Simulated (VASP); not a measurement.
**TbO2 in VASP: the effect of functional**

TbO2:

```
Tb O
1.0
     0.00000    2.61000    2.61000
     2.61000    0.00000    2.61000
     2.61000    2.61000    0.00000
Tb O
1 2
Direct
  0.00000 0.00000 0.00000
  0.75000 0.75000 0.75000
  0.25000 0.25000 0.25000
```

Alike in all runs:

| Property | Result |
| --- | --- |
| Program | VASP 6.6.1 |
| Task | band structure |
| Potentials or basis | VASP PAW PBE potentials, release 64 (Tb, O) |
| Cutoff | 520 eV |
| k mesh | 7 × 7 × 7 |
| Occupations | fermi-dirac, width 0.05 eV |
| Spin | collinear spin, ferromagnetic start |
| Starting moments | [6.0, 0.0, 0.0] μB |

```tsv
functional	gap on the mesh (eV)	pressure (GPa)
LDA	0.24	0.6
PBE	0.32	12.8
PBEsol	0.32	5.2
RPBE	0.34	17.8
revPBE	0.34	16.9
BLYP	0.33	20.7
PW91	0.27	13.5
r2SCAN	0.76	6.4
SCAN	?	?
TPSS	0.44	9.4
```

Task: What does the run with functional SCAN give?

Result: gap on the mesh 0.73 eV; pressure 4.7 GPa.

Caveats: the magnetic or orbital state may not be the lowest; spin-orbit coupling is left out, which moves the levels of the heavy elements; the mesh misses the band edges, which the band path finds closer together; without U or exact exchange the f levels are misplaced, which can shift volumes; the PAW data sets were made with another functional, which shifts forces and pressure a little (some runs).

Cost: 10 timed runs behind this (inputs of 3 atoms) took 2.9 to 12 min of wall time each (median 3.9 min), on one MPI rank of Intel Xeon 6975P-C (Granite Rapids). Of these: RPBE band structure, 2.9 min; PBEsol band structure, 3.4 min; BLYP band structure, 5 min; TPSS band structure, 12 min. The times give a sense of scale, and aren't a controlled comparison. The hosts were shared, so the times are rough.
